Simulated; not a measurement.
**ZrGeS: how the free axis answers a strain**

ZrGeS, P4/nmm, a = 3.600 Å, c = 7.996 Å. The structure is a COD entry; whether it is the stable form wasn't checked. The program: PBEsol, PAW, 420 eV, Γ-centred 10×10×6 mesh on 6 atoms, Gaussian smearing 0.10 eV; no spin polarisation. Series: uniaxial strain along a, with b, c and atoms relaxed; x is the strain in per cent. y is the change of c in per cent of 7.996 Å.

| x (%) | y (%) |
| --- | --- |
| -3.0 | ? |
| -2.0 | 0.42 |
| -1.0 | 0.22 |
| 0.0 | 0.00 |
| 1.0 | -0.19 |
| 2.0 | -0.38 |
| 3.0 | -0.58 |

**Question.** Fit y = c1 x + c2 x² to the other rows, say what c1 measures, and predict the missing y.

**Answer.** Least squares on the rows shown. y = −0.2029 x + 0.003901 x². So −c1 = 0.203 is Poisson's ratio for this pair of axes. Along b the same runs (not shown) give 0.30. At x = -3.0 the fit asked for gives 0.64 %. The run gave 0.64 %, the same to the digits shown.

Wall-clock times with 6 atoms in the input, where recorded: PBEsol single point, 21 s; PBEsol cell relaxation (6 runs), 1.9 to 2.8 min each. They ran on one thread of Arm Neoverse V2. This isn't a like-for-like benchmark. The hosts were shared, and the program was a development build.
